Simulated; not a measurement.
# YSb: how the free axis answers a strain

YSb, Fm-3m, a = 6.204 Å. The structure is a COD entry; whether it is the stable form wasn't checked. The program: PBE, PAW, 420 eV, Γ-centred 10×10×8 mesh on 4 atoms, Gaussian smearing 0.10 eV; no spin polarisation. Series: uniaxial strain along a, with b, c and atoms relaxed; x is the strain in per cent. The axes a, b, c are those of the computed cell (4.387, 4.387, 6.204 Å), along [1 1 0], [-1 1 0], [0 0 1] of the cell named above. y is the change of c in per cent of 6.204 Å.

| x (%) | y (%) |
| --- | --- |
| -6.0 | 0.26 |
| -4.0 | 0.18 |
| -2.0 | 0.09 |
| 0.0 | 0.00 |
| 2.0 | -0.12 |
| 4.0 | -0.27 |
| 6.0 | ? |

**Question.** Fit y = c1 x + c2 x² to the other rows, say what c1 measures, and predict the missing y.

**Answer.** Least squares on the rows shown. y = −0.05656 x − 0.002400 x². So −c1 = 0.057 is Poisson's ratio for this pair of axes. Along b the same runs (not shown) give 0.54. With a term in x³ added, the coefficient of x becomes -0.05215, 8 % less, which shows how far this figure hangs on the form. At x = 6.0 the fit asked for gives -0.43 %. The run gave -0.44 %, so the fit is 0.01 % too high, within twice the rms miss on the fitted rows (0.008 %).

Wall-clock times with 4 atoms in the input, where recorded: PBE single point, 8.8 s; PBE cell relaxation (6 runs), 66 to 83 s each. They ran on one thread (processor not recorded). Launch command: `dft run input.yaml --threads 1 --pin off --max-ram 1331MiB --backend cpu --events-out ev --progress --plain --runs-dir out`. Each time covers all that its run computed. The program was a development build.
